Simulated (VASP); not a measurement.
# GaAs (P6_3mc) in VASP: notebook

The runs below take GaAs through relaxation of cell and atoms, single point, with PBEsol.

All numbers are computed with VASP 6.6.1; they aren't measurements. Logs are shortened: lines on timing, memory, paths and dates and some standing lists are left out, and cuts for length are marked.

### 1 Starting point

The structure is hexagonal, space group P6_3mc (No. 186). The conventional cell has a = 3.994 Å, b = 3.994 Å, c = 6.586 Å, α = 90.00°, β = 90.00°, γ = 120.00°. Ga (site symmetry 3m) is surrounded by 4 As at 2.45 to 2.46 Å. As (site symmetry 3m) is surrounded by 4 Ga at 2.45 to 2.46 Å.

Measurements of this composition are mostly on another form, of space group No. 216.

### 2 Relaxation of cell and atoms, PBEsol

Contents of INCAR:

```
SYSTEM = GaAs
PREC = Accurate
ENCUT = 300
EDIFF = 1E-7
ISMEAR = 0
SIGMA = 0.1
LREAL = .FALSE.
LASPH = .TRUE.
NELM = 100
ALGO = Normal
ISIF = 3
LWAVE = .FALSE.
LCHARG = .FALSE.
GGA = PS
IBRION = 2
NSW = 90
EDIFFG = -0.005
```

Contents of KPOINTS:

```
regular mesh
0
G
  12 12 6
  0 0 0
```

Contents of POSCAR:

```
GaAs
1.0
    3.9935904400      0.0000000000      0.0000000000
   -1.9967952200      3.4585507800      0.0000000000
    0.0000000000      0.0000000000      6.5861091900
Ga As
2 2
Direct
    0.3333333300      0.6666666700      0.9999841000
    0.6666666700      0.3333333300      0.4999841000
    0.3333333300      0.6666666700      0.3740159000
    0.6666666700      0.3333333300      0.8740159000
```

Potentials or basis: VASP PAW PBE potentials, release 64 (Ga_d, As).

On the command line:

```bash
$ cat potpaw_PBE.64/Ga_d/POTCAR potpaw_PBE.64/As/POTCAR > POTCAR
$ mpirun -np 1 vasp_std > vasp.out
```

OUTCAR:

```text
SYSTEM = GaAs
   PREC = Accurate
   ENCUT = 300
   EDIFF = 1E-7
   ISMEAR = 0
   LREAL = .FALSE.
   LASPH = .TRUE.
   NELM = 100
   ISIF = 3
   GGA = PS
   IBRION = 2
   NSW = 90
   EDIFFG = -0.005

 ion  position               nearest neighbor table
   1  0.333  0.667  1.000-   4 2.45   4 2.45   4 2.45   3 2.46
   2  0.667  0.333  0.500-   3 2.45   3 2.45   3 2.45   4 2.46
   3  0.333  0.667  0.374-   2 2.45   2 2.45   2 2.45   1 2.46
   4  0.667  0.333  0.874-   1 2.45   1 2.45   1 2.45   2 2.46

  LATTYP: Found a hexagonal cell.
 ALAT       =     3.9935904400
 C/A-ratio  =     1.6491699109

  Lattice vectors:

 A1 = (   3.9935904400,   0.0000000000,   0.0000000000)
 A2 = (  -1.9967952200,   3.4585507800,   0.0000000000)
 A3 = (   0.0000000000,   0.0000000000,   6.5861091900)

Analysis of symmetry for initial positions (statically):
=====================================================================
 Subroutine PRICEL returns:
 Original cell was already a primitive cell.

 Routine SETGRP: Setting up the symmetry group for a
 hexagonal supercell.

 Subroutine GETGRP returns: Found 12 space group operations
 (whereof  6 operations were pure point group operations)
 out of a pool of 24 trial point group operations.

The static configuration has the point symmetry C_3v.
 The point group associated with its full space group is C_6v.

Analysis of symmetry for dynamics (positions and initial velocities):
=====================================================================
 Subroutine PRICEL returns:
 Original cell was already a primitive cell.

 Routine SETGRP: Setting up the symmetry group for a
 hexagonal supercell.

 Subroutine GETGRP returns: Found 12 space group operations
 (whereof  6 operations were pure point group operations)
 out of a pool of 24 trial point group operations.

The dynamic configuration has the point symmetry C_3v.
 The point group associated with its full space group is C_6v.

 Subroutine INISYM returns: Found 12 space group operations
 (whereof  6 operations are pure point group operations),
 and found     1 'primitive' translations

----------------------------------------------------------------------------------------

                                     Primitive cell

  volume of cell :      90.9676

  direct lattice vectors                    reciprocal lattice vectors
     3.993590440  0.000000000  0.000000000     0.250401240  0.144569223  0.000000000
    -1.996795220  3.458550780  0.000000000     0.000000000  0.289138447  0.000000000
     0.000000000  0.000000000  6.586109190     0.000000000  0.000000000  0.151834713

  length of vectors
     3.993590440  3.993590446  6.586109190     0.289138447  0.289138447  0.151834713

  position of ions in fractional coordinates (direct lattice)
     0.333333330  0.666666670  0.999984100
     0.666666670  0.333333330  0.499984100
     0.333333330  0.666666670  0.374015900
     0.666666670  0.333333330  0.874015900

  ion indices of the primitive-cell ions
   primitive index   ion index
                 1           1
                 2           2
                 3           3
                 4           4

----------------------------------------------------------------------------------------

 KPOINTS: regular mesh

Automatic generation of k-mesh.
 Grid dimensions read from file:
 generate k-points for:   12   12    6

 Generating k-lattice:

  Cartesian coordinates                     Fractional coordinates (reciprocal lattice)
     0.020866770  0.012047435  0.000000000     0.083333333  0.000000000  0.000000000
     0.000000000  0.024094871  0.000000000     0.000000000  0.083333333  0.000000000
     0.000000000  0.000000000  0.025305786     0.000000000  0.000000000  0.166666667

  Length of vectors
     0.024094871  0.024094871  0.025305786

  Shift w.r.t. Gamma in fractional coordinates (k-lattice)
     0.000000000  0.000000000  0.000000000

 Subroutine IBZKPT returns following result:
 ===========================================

 Found     76 irreducible k-points:

 Following reciprocal coordinates:
            Coordinates               Weight
  0.000000  0.000000  0.000000      1.000000
  0.083333 -0.000000  0.000000      6.000000
  0.166667  0.000000  0.000000      6.000000
  0.250000  0.000000  0.000000      6.000000
  0.333333 -0.000000  0.000000      6.000000
  0.416667  0.000000  0.000000      6.000000
[... 16 lines left out ...]
  0.250000  0.000000  0.166667     12.000000
  0.333333 -0.000000  0.166667     12.000000
 [... further k-points ...]
   k-points           NKPTS =     76   k-points in BZ     NKDIM =     76   number of bands    NBANDS=     22
   number of dos      NEDOS =    301   number of ions     NIONS =      4
   total plane-waves  NPLWV =  23040
   dimension x,y,z NGX =    24 NGY =   24 NGZ =   40
   dimension x,y,z NGXF=    48 NGYF=   48 NGZF=   80
   ions per type =               2   2
   NGX,Y,Z   is equivalent  to a cutoff of   9.99,  9.99, 10.10 a.u.
   NGXF,Y,Z  is equivalent  to a cutoff of  19.98, 19.98, 20.19 a.u.
 SYSTEM =  GaAs
   PREC   = accura    normal or accurate (medium, high low for compatibility)
   ISTART =      0    job   : 0-new  1-cont  2-samecut
   ICHARG =      2    charge: 1-file 2-atom 10-const
   ISPIN  =      1    spin polarized calculation?
   LNONCOLLINEAR =      F non collinear calculations
   LSORBIT =      F    spin-orbit coupling
   LASPH  =      T    aspherical Exc in radial PAW
   ENCUT  =  300.0 eV  22.05 Ry    4.70 a.u.   5.64  5.64  9.30*2*pi/ulx,y,z
   NELM   =    100;   NELMIN=  2; NELMDL= -5     # of ELM steps
   EDIFF  = 0.1E-06   stopping-criterion for ELM
   LREAL  =      F    real-space projection
   EDIFFG = -.5E-02   stopping-criterion for IOM
   NSW    =     90    number of steps for IOM
   IBRION =      2    ionic relax: 0-MD 1-quasi-New 2-CG
   NFREE  =      1    steps in history (QN), initial steepest desc. (CG)
   ISIF   =      3    stress and relaxation
   ISYM   =      2    0-nonsym 1-usesym 2-fastsym
   POTIM  = 0.5000    time-step for ionic-motion
   TEBEG  =    0.0;   TEEND  =   0.0 temperature during run
   PSTRESS=    0.0 pullay stress
   NELECT =      36.0000    total number of electrons
   NUPDOWN=      -1.0000    fix difference up-down
   EMIN   =  10.00;   EMAX   =-10.00  energy-range for DOS
   EFERMI =   0.00;   METHOD = LEGACY
   ISMEAR =     0;   SIGMA  =   0.10  broadening in eV -4-tet -1-fermi 0-gaus
   EFERMI_NEDOS =   21; number of points for ismear=-14 and -15
   IALGO  =     38    algorithm
   IMIX   =      4    mixing-type and parameters
     AMIX     =   0.40;   BMIX     =  1.00
     AMIX_MAG =   1.60;   BMIX_MAG =  1.00
  volume/ion in A,a.u.               =      22.74       153.47
  Fermi-wavevector in a.u.,A,eV,Ry     =   1.201933  2.271323 19.655549  1.444642
  Thomas-Fermi vector in A             =   2.337728
   LORBIT       =      0    0 simple, 1 ext, 2 COOP (PROOUT), +10 PAW based schemes
   GGA     = PS    functional components
   LHFCALC =     F    Hartree Fock is set to
   AEXX    =    0.0000 exact exchange contribution
   IVDW    =     0    specifies the selected vdW correction
   LEPSILON=     F    determine dielectric tensor
   LRPA    =     F    only Hartree local field effects (RPA)
 conjugate gradient relaxation of ions
 non-spin polarized calculation
 Gauss-broadening in eV      SIGMA  =   0.10
  energy-cutoff  :      300.00
  volume of cell :       90.97
 maximum number of plane-waves:      1099
 NGX is ok and might be reduce to    24
   NGX = 11   NGY = 11   NGZ = 19

--------------------------------------- Ionic step        1  -------------------------------------------

 number of electron      36.0000058 magnetization

 Free energy of the ion-electron system (eV)
  ---------------------------------------------------
  ext. energy  EPLUGINS =         0.00000000
  ---------------------------------------------------
  free energy    TOTEN  =       -18.14148045 eV

  energy without entropy =      -18.14147766  energy(sigma->0) =      -18.14147906

------------------------ aborting loop because EDIFF is reached ----------------------------------------

  FORCE on cell =-STRESS in cart. coord.  units (eV):
  Direction    XX          YY          ZZ          XY          YZ          ZX
  --------------------------------------------------------------------------------------
  -------------------------------------------------------------------------------------
  Total       -0.1153498     -0.1153498     -0.1473341      0.0000000     -0.0000000      0.0000000
  in kB       -2.0316130     -2.0316130     -2.5949401      0.0000000     -0.0000000      0.0000000
  external PRESSURE =      -2.2193887 kB  Pullay stress =       0.0000000 kB
[... 61 lines left out ...]
  energy  without entropy=      -18.1416100457  energy(sigma->0) =      -18.14161072

--------------------------------------- Ionic step        3  -------------------------------------------

 number of electron      36.0000057 magnetization

 Free energy of the ion-electron system (eV)
  ---------------------------------------------------
  ext. energy  EPLUGINS =         0.00000000
  ---------------------------------------------------
  free energy    TOTEN  =       -18.14166236 eV

  energy without entropy =      -18.14166060  energy(sigma->0) =      -18.14166148

 E-fermi :   4.0904     XC(G=0):  -9.7503

 val. band max:        3.8671872072   @ k =   0.0000   0.0000   0.0000
 cond. band min:       4.2986452113   @ k =   0.0000   0.0000   0.0000
 fundamental gap:      0.4314580042
 Fermi energy:         4.0903938896

 k-point     1 :       0.0000    0.0000    0.0000
  band No.  band energies     occupation
      1     -11.0696      2.00000
      2     -10.9889      2.00000
      3     -10.9859      2.00000
      4     -10.9859      2.00000
      5     -10.9734      2.00000
      6     -10.9734      2.00000
[... 574 lines left out ...]
      6     -10.9524      2.00000
[... 14 lines left out ...]
     21       7.5206      0.00000
     22       8.6545      0.00000

 [... further k-points ...]

------------------------ aborting loop because EDIFF is reached ----------------------------------------

  FORCE on cell =-STRESS in cart. coord.  units (eV):
  Direction    XX          YY          ZZ          XY          YZ          ZX
  --------------------------------------------------------------------------------------
  -------------------------------------------------------------------------------------
  Total       -0.0027414     -0.0027414     -0.0041936      0.0000000      0.0000000      0.0000000
  in kB       -0.0484250     -0.0484250     -0.0740780      0.0000000      0.0000000      0.0000000
  external PRESSURE =      -0.0569760 kB  Pullay stress =       0.0000000 kB
[... 19 lines left out ...]
  FREE ENERGIE OF THE ION-ELECTRON SYSTEM (eV)
  ---------------------------------------------------
  free  energy   TOTEN  =       -18.1416623608 eV

  energy  without entropy=      -18.1416605967  energy(sigma->0) =      -18.14166148

 reached required accuracy - stopping structural energy minimisation
```

Run time: 50 s. Hardware: 1 thread of Intel Xeon 6975P-C (Granite Rapids), shared host; peak memory 0.2 GiB.

These settings aren't checked as converged: the numbers below hold their error.

Results:

```yaml
Free_energy: -18.1417 eV
Relaxed_volume: 22.68 Å³/atom
Relaxed_cell: a = 3.990 Å, b = 3.990 Å, c = 6.579 Å, α = 90.00°, β = 90.00°, γ = 120.00°
Space_group_after_relaxing_to_0.05_Å: P6_3mc (No. 186)
Energy_gained_by_relaxing: 0.0 meV/atom
Ionic_steps: 3
Band_gap_on_the_k_mesh: 0.43 eV, direct
```

Caveat: the cutoff is under 1.25 times the usual one of these potentials, so pressure, stress and relaxed cells hold a basis-set (Pulay) error; the PAW data sets were made with another functional, which shifts forces and pressure a little.

[end of part 1 of 2]
